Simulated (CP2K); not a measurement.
## ScCd: equation of state with PBE

ScCd:

```
Cd Sc
1.0
     3.52626    0.00000    0.00000
     0.00000    3.52626    0.00000
     0.00000    0.00000    3.52626
Cd Sc
1 1
Direct
  0.00000 0.00000 0.00000
  0.50000 0.50000 0.50000
```

The cell comes from a database or a generator and needn't be the stable form of this composition.

* Program: CP2K 2026.2
* Task: equation of state
* Functional: PBE
* Potentials or basis: POTENTIAL_UZH Cd GTH-PBE-q12, Sc GTH-PBE-q11; TZVP-MOLOPT-PBE-GTH basis
* Density cutoff: 6123 eV
* k mesh: 8 × 8 × 8
* Occupations: fermi-dirac, width 0.05 eV
* Spin: no spin polarisation

The equilibrium volume is 22.27 Å³/atom, the bulk modulus is 67 GPa and the pressure derivative of the bulk modulus is 4.5.

Energy against volume, from the lowest point:
```csv
volume (Å³/atom),energy (meV/atom)
20.608,29.98
21.047,15.62
21.485,6.16
21.924,1.10
22.362,0.00
22.801,2.44
23.239,8.07
```

All runs of the series together: 7.4 min on 1 thread of Arm Neoverse V1, on a shared host.

Caveat: the basis of atomic orbitals isn't converged, which shifts pressures, moduli and gaps.
